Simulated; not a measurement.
The calculation used DFT PBE, scalar-relativistic, plane waves, PAW. Settings: cutoff 420 eV, Γ-centred meshes spaced at most about 0.3 Å⁻¹ (2π included), Gaussian smearing. No spin polarisation.

All energies are static (0 K, no zero-point motion).

Question: Order these relaxed structures of BN by energy, lowest first, with the energy over the lowest of them.
1.

```
B N
1.0
     2.55856    0.00000    0.00000
    -1.27928    2.21577    0.00000
     0.00000    0.00000    8.40918
B N
4 4
Direct
  0.00000 0.00000 0.09337
  0.00000 0.00000 0.59337
  0.33333 0.66667 0.34406
  0.66667 0.33333 0.84406
  0.00000 0.00000 0.40675
  0.00000 0.00000 0.90675
  0.33333 0.66667 0.15582
  0.66667 0.33333 0.65582
```

2.

```
B N
1.0
     4.55303    0.00000    0.00000
     0.00000    4.55303    0.00000
     0.00000    0.00000    4.55303
B N
8 8
Cartesian
  3.8216 3.8216 3.8216
  3.0080 0.7315 1.5450
  1.5450 3.0080 0.7315
  0.7315 1.5450 3.0080
  1.5450 3.8216 3.0080
  3.0080 1.5450 3.8216
  3.8216 3.0080 1.5450
  0.7315 0.7315 0.7315
  2.9738 2.9738 2.9738
  1.5792 1.5792 1.5792
  0.6973 2.9738 3.8557
  3.8557 0.6973 2.9738
  2.9738 3.8557 0.6973
  3.8557 1.5792 0.6973
  0.6973 3.8557 1.5792
  1.5792 0.6973 3.8557
```

3.

```
B N
1.0
     0.00000    3.43353    3.52600
     2.50763    0.00000    3.52600
     2.50763    3.43353    0.00000
B N
4 4
Direct
  0.10006 0.10006 0.39994
  0.39994 0.39994 0.10006
  0.14994 0.14994 0.85006
  0.85006 0.85006 0.14994
  0.17743 0.82257 0.17743
  0.82257 0.17743 0.82257
  0.07257 0.42743 0.07257
  0.42743 0.07257 0.42743
```

Answer: 1 (0 meV/atom), 3 (399 meV/atom), 2 (610 meV/atom). Forms: cell 1 P6_3mc; cell 3 Fddd; cell 2 Pa-3. Counting N atoms around B (those within 1.25 times the shortest such distance or 1.15 times the sum of covalent radii; a plus sign parts nearer from farther groups): cell 1 has B 4; cell 3 has B 4; cell 2 has B 1+3. All come from invented guesses. Shaken at random and relaxed again, cell 1 came back. Shaken at random and relaxed again, cell 2 came back. The lowest form computed isn't among them: it has the hexagonal BN type, space group P6_3/mmc (No. 194), 11.4 Å³/atom, is reached from a Materials Project cell and lies 84 meV/atom below the best shown.

Cells without such a test can be saddle points. Some types were kept out of the candidates beforehand, so the set may lack a known form.
